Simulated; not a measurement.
## Cu8SiSe6 with Sb replacing Se: gradients before and after relaxing the atoms

Start: a cell of Cu8SiSe6 (space group Pmn2_1) built from an entry of the Crystallography Open Database (COD), with all atoms left at the host's positions.

Space group Pm (No. 6); a = 7.2185, b = 7.2835, c = 10.2281 Å.

| site | Wyckoff | site symmetry | x | y | z |
| --- | --- | --- | --- | --- | --- |
| Si1 | 1a | m | 0.7500 | 0.0000 | 0.5000 |
| Si2 | 1b | m | 0.2500 | 0.5000 | 0.0000 |
| Cu3 | 2c | 1 | 0.8790 | 0.8100 | 0.8500 |
| Cu4 | 2c | 1 | 0.1210 | 0.6900 | 0.3500 |
| Cu7 | 2c | 1 | 0.8860 | 0.8110 | 0.1600 |
| Cu8 | 2c | 1 | 0.1140 | 0.6890 | 0.6600 |
| Cu11 | 1a | m | 0.2500 | 0.0000 | 0.5200 |
| Cu12 | 1b | m | 0.7500 | 0.5000 | 0.0200 |
| Cu13 | 2c | 1 | 0.4610 | 0.7820 | 0.7500 |
| Cu14 | 2c | 1 | 0.5390 | 0.7180 | 0.2500 |
| Cu17 | 1a | m | 0.3700 | 0.0000 | 0.9610 |
| Cu18 | 1b | m | 0.6300 | 0.5000 | 0.4610 |
| Se19 | 1a | m | 0.5100 | 0.0000 | 0.3700 |
| Se20 | 1b | m | 0.4900 | 0.5000 | 0.8700 |
| Se21 | 1a | m | 0.2170 | 0.0000 | 0.7400 |
| Se22 | 1b | m | 0.7830 | 0.5000 | 0.2400 |
| Se23 | 2c | 1 | 0.2520 | 0.7560 | 0.1220 |
| Se24 | 2c | 1 | 0.7480 | 0.7440 | 0.6220 |
| Se27 | 1a | m | 0.9900 | 0.0000 | 0.3700 |
| Se28 | 1b | m | 0.0100 | 0.5000 | 0.8700 |
| Sb | 1a | m | 0.7230 | 0.0000 | 0.0000 |
| Se30 | 1b | m | 0.2770 | 0.5000 | 0.5000 |

One atom of each set is listed; the run and its k-mesh use a cell of 30 atoms with edges of 7.28, 7.22, 10.23 Å.

The numbers come from a DFT calculation (PBE, plane waves and PAW, scalar-relativistic, 420 eV cutoff, Γ-centred 3×3×2 k-points, Fermi–Dirac smearing 0.01 eV, cell charge -1).

The largest force at the start is 2.3 eV/Å. Relaxing the ions at fixed cell moves them by 1.001 Å at most (atom 15, Cu) and 0.388 Å rms. End positions:

Si1 (0.7267, 0.0000, 0.4951)
Si2 (0.2376, 0.5000, 0.9952)
Cu3 (0.9364, 0.8308, 0.8373)
Cu4 (0.1276, 0.6993, 0.3573)
Cu7 (0.8888, 0.7671, 0.1560)
Cu8 (0.0740, 0.7350, 0.6180)
Cu11 (0.2357, 0.0000, 0.4983)
Cu12 (0.7115, 0.5000, 0.0474)
Cu13 (0.5630, 0.8244, 0.8090)
Cu14 (0.5426, 0.7023, 0.2312)
Cu17 (0.3648, 0.0000, 0.9699)
Cu18 (0.5774, 0.5000, 0.4599)
Se19 (0.4901, 0.0000, 0.3521)
Se20 (0.4926, 0.5000, 0.8681)
Se21 (0.2192, 0.0000, 0.7357)
Se22 (0.8035, 0.5000, 0.2879)
Se23 (0.2427, 0.7557, 0.1221)
Se24 (0.7322, 0.7363, 0.6120)
Se27 (0.9714, 0.0000, 0.3501)
Se28 (0.9711, 0.5000, 0.8796)
Sb (0.7261, 0.0000, 0.0088)
Se30 (0.2577, 0.5000, 0.5163)

```json
{"site": "Si2", "moved (Å)": "0.102", "first shell before": "4 Se at 2.18–2.24 Å", "first shell after": "4 Se at 2.25–2.27 Å", "V_zz before (10²¹ V/m²)": "-0.65", "η before": "0.03"}
{"site": "Cu3", "moved (Å)": "0.460", "first shell before": "1 Sb at 2.35 Å, 2 Se at 2.46–2.56 Å; also 3 Cu at 2.73–3.00 Å, 1 Se at 3.02 Å", "first shell after": "3 Se at 2.46–2.82 Å, 1 Cu at 2.46 Å, 1 Sb at 2.63 Å; also 2 Cu at 2.55–2.71 Å", "V_zz before (10²¹ V/m²)": "3.56", "η before": "0.96"}
{"site": "Cu7", "moved (Å)": "0.323", "first shell before": "1 Sb at 2.44 Å, 3 Se at 2.52–2.70 Å; also 4 Cu at 2.73–2.85 Å", "first shell after": "3 Se at 2.45–2.68 Å, 1 Sb at 2.55 Å; also 3 Cu at 2.58–2.73 Å", "V_zz before (10²¹ V/m²)": "-2.74", "η before": "0.38"}
{"site": "Cu8", "moved (Å)": "0.617", "first shell before": "4 Se at 2.44–2.70 Å; also 4 Cu at 2.73–2.85 Å", "first shell after": "3 Se at 2.40–2.51 Å; also 3 Cu at 2.55–2.71 Å", "V_zz before (10²¹ V/m²)": "-1.90", "η before": "0.59"}
{"site": "Cu11", "moved (Å)": "0.245", "first shell before": "3 Se at 2.26–2.42 Å", "first shell after": "3 Se at 2.37–2.44 Å; also 2 Cu at 2.57 Å", "V_zz before (10²¹ V/m²)": "5.05", "η before": "0.33"}
{"site": "Cu13", "moved (Å)": "1.001", "first shell before": "3 Se at 2.37–2.47 Å; also 2 Cu at 2.75–2.76 Å", "first shell after": "3 Se at 2.44–2.89 Å, 1 Sb at 2.68 Å; also 3 Cu at 2.53–2.71 Å", "V_zz before (10²¹ V/m²)": "3.66", "η before": "0.25"}
{"site": "Cu14", "moved (Å)": "0.225", "first shell before": "3 Se at 2.37–2.47 Å; also 2 Cu at 2.75–2.76 Å", "first shell after": "3 Se at 2.46–2.52 Å; also 3 Cu at 2.66–2.78 Å", "V_zz before (10²¹ V/m²)": "4.11", "η before": "0.29"}
{"site": "Cu17", "moved (Å)": "0.099", "first shell before": "3 Se at 2.52–2.57 Å, 1 Sb at 2.58 Å; also 2 Cu at 2.76 Å", "first shell after": "3 Se at 2.52–2.62 Å, 2 Cu at 2.53 Å, 1 Sb at 2.64 Å", "V_zz before (10²¹ V/m²)": "-2.70", "η before": "0.36"}
{"site": "Se20", "moved (Å)": "0.027", "first shell before": "1 Si at 2.18 Å, 3 Cu at 2.40–2.42 Å", "first shell after": "1 Si at 2.25 Å, 3 Cu at 2.42–2.49 Å", "V_zz before (10²¹ V/m²)": "12.96", "η before": "0.15"}
{"site": "Se21", "moved (Å)": "0.047", "first shell before": "6 Cu at 2.26–2.52 Å", "first shell after": "8 Cu at 2.43–2.89 Å", "V_zz before (10²¹ V/m²)": "-8.41", "η before": "0.80"}
{"site": "Se22", "moved (Å)": "0.512", "first shell before": "6 Cu at 2.26–2.52 Å", "first shell after": "8 Cu at 2.40–2.84 Å", "V_zz before (10²¹ V/m²)": "-8.82", "η before": "0.32"}
{"site": "Se23", "moved (Å)": "0.067", "first shell before": "1 Si at 2.24 Å, 4 Cu at 2.47–2.70 Å", "first shell after": "1 Si at 2.27 Å, 4 Cu at 2.47–2.58 Å", "V_zz before (10²¹ V/m²)": "15.06", "η before": "0.30"}
{"site": "Se27", "moved (Å)": "0.244", "first shell before": "1 Si at 2.18 Å, 5 Cu at 2.42–2.66 Å", "first shell after": "1 Si at 2.31 Å, 5 Cu at 2.44–2.68 Å", "V_zz before (10²¹ V/m²)": "9.76", "η before": "0.49"}
{"site": "Se28", "moved (Å)": "0.298", "first shell before": "1 Si at 2.18 Å, 5 Cu at 2.42–2.66 Å", "first shell after": "1 Si at 2.26 Å, 3 Cu at 2.46–2.54 Å", "V_zz before (10²¹ V/m²)": "10.18", "η before": "0.09"}
{"site": "Sb", "moved (Å)": "0.093", "first shell before": "5 Cu at 2.35–2.58 Å", "first shell after": "7 Cu at 2.55–2.68 Å", "V_zz before (10²¹ V/m²)": "3.17", "η before": "0.69"}
{"site": "Se30", "moved (Å)": "0.218", "first shell before": "5 Cu at 2.35–2.58 Å", "first shell after": "5 Cu at 2.37–2.40 Å", "V_zz before (10²¹ V/m²)": "-5.68", "η before": "0.54"}
```

Problem. How do the gradients change?

Solution. 

| site | V_zz after | η after | change of V_zz |
| --- | --- | --- | --- |
| Si2 | -0.69 | 0.17 | -0.04 |
| Cu3 | 3.14 | 0.85 | – |
| Cu7 | 1.49 | 0.86 | – |
| Cu8 | 4.07 | 0.37 | – |
| Cu11 | -4.00 | 0.92 | – |
| Cu13 | 3.29 | 0.40 | – |
| Cu14 | 2.28 | 0.41 | -1.83 |
| Cu17 | -2.61 | 0.87 | +0.09 |
| Se20 | 17.85 | 0.36 | +4.89 |
| Se21 | 9.18 | 0.35 | – |
| Se22 | 7.66 | 0.32 | +16.48 |
| Se23 | 13.86 | 0.32 | -1.20 |
| Se27 | 10.82 | 0.24 | +1.06 |
| Se28 | 15.28 | 0.54 | +5.10 |
| Sb | 7.27 | 0.34 | +4.10 |
| Se30 | -3.75 | 0.91 | – |

The largest change of V_zz along a kept axis is on Se22, from -8.82 to 7.66. In per cent, |V_zz| changes by +6 on Si, -44 to -3 on Cu, -8 to +50 on Se, +129 on Sb (all sites that start above 0.5, bar those whose gradient vanishes or changes sign or whose main axis turns by over 40°). Where |V_zz| stays above 0.1 and the axes keep their order, η moves most on Se27, from 0.49 to 0.24. On Se28, Se22, Sb, Cu17 V_xx and V_yy change places (or their axes turn by over 50°), so the two values of η hide a larger change. V_zz changes sign on Se22 (axis turned by 25°). On Se21, Se30, Cu11, Cu13, Cu3, Cu7, Cu8, Cu12 and 2 more sites (not all in the table) the largest principal value lies along another axis in the second run, so the two V_zz can't be compared directly. The table leaves out 6 of the 22 sites, with |V_zz| up to 16.69; their tensors move by 2.84 at most along any direction. The statements above cover all sites. The host's own positions weren't relaxed first, so part of the change far from the defect can be the host's relaxation.

The defect repeats with the cell of 30 atoms, so it feels its images: sites between two images don't show the values beside a lone defect, and zeros or small values of η there can come from the images' arrangement. Cu, Se and Si carry a gradient in the pure host already, so the values there aren't the defect's effect alone. A uniform background compensates the cell's charge. Semilocal functionals underestimate gradients at Cu(I) with two or three neighbours, in Cu₂O by a fifth to nearly a half. Without spin–orbit coupling (the program notes it for Sb) the gradients can shift by some per cent, and by up to a factor of two, as the program warns. With these PAW files V_zz is typically within 2 to 3 % of all-electron values, but misses above 10 % occur on Sb.
Before: With a gap of 0.2 eV on this mesh, small gradients can still move by 0.1 × 10²¹ V/m² or more as the k-mesh gets denser. The neighbours have not yet relaxed around the defect (largest force 2.3 eV/Å), so a real crystal will differ.
After: The relaxation keeps the site symmetry m of the start, so the impurity can move only within its mirror plane; a start off the site could end lower. With a gap of 0.1 eV on this mesh, small gradients can still move by 0.1 × 10²¹ V/m² or more as the k-mesh gets denser.

Run times: of two timed runs behind this (inputs of 30 atoms), the shorter took 3.5 min of wall time and the longer 25 min, on 4 threads of Arm Neoverse N1. Launch command: `dft run input.yaml --threads 4 --pin off --max-ram 8192MiB --backend cpu --events-out ev --progress --plain --runs-dir out`. The machines were shared with other jobs. The program was a development build.
